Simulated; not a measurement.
GeF₂, a database entry at a rescaled volume

```
Ge F
1.0
     4.64022    0.00000    0.00000
     0.00000    5.11198    0.00000
     0.00000    0.00000    8.23784
Ge F
4 8
Direct
  0.23400 0.00830 0.13110
  0.26600 0.99170 0.63110
  0.73400 0.49170 0.86890
  0.76600 0.50830 0.36890
  0.97100 0.08300 0.98200
  0.52900 0.91700 0.48200
  0.47100 0.41700 0.01800
  0.02900 0.58300 0.51800
  0.06700 0.24600 0.27900
  0.43300 0.75400 0.77900
  0.56700 0.25400 0.72100
  0.93300 0.74600 0.22100
```

The numbers come from plane-wave PAW DFT: PBE, no spin polarisation, 420 eV, 6×5×3 Γ-centred k points, fermi-dirac occupations (width 0.1 eV). Nothing was relaxed.

- Contacts: Ge–F at 1.77 Å: least valence density 0.92 e/Å³ and ELF 0.32 there. These are pseudo-fields; inside the PAW spheres they differ from the all-electron ones.
- Forces: The largest is on Ge1 (and as large on other atoms): 1.41 eV/Å, components (1.21, -0.55, 0.46). It makes 155° with the line to a nearest neighbour, F5 at 1.77 Å, pointing away from it.
- Formation energy: -2.06 eV an atom against the elements' usual phases (free molecules for gases, crystals otherwise, with no correction for O₂ or N₂), so it is bound against them; other compounds may still compete. Relaxing would lower it.
- Stress: The pressure is 6.5 GPa (compression positive), so with the atoms held at these fractions the cell would first expand; the forces are large, so a full relaxation may end otherwise. The principal stresses 5.3, 6.5, 7.8 GPa differ, so its shape would change too.
- Band edges: Within 0.7 eV of the edges, the states project mainly on Ge s (43 %), F p (33 %) and Ge p (23 %) below the gap and on Ge p (81 %) above it.
- Charges: Bader charges in e: Ge +1.50, F -0.75. In the mean Ge gives up most and F takes most.
- Electronic structure: The gap is 4.06 eV, indirect (the least direct gap found is 4.35 eV).

Origin: a database entry at a rescaled volume.

Timing: the run behind this (12 atoms in its input) took 1.9 min of wall time on one thread (processor not recorded). The program was a development build.
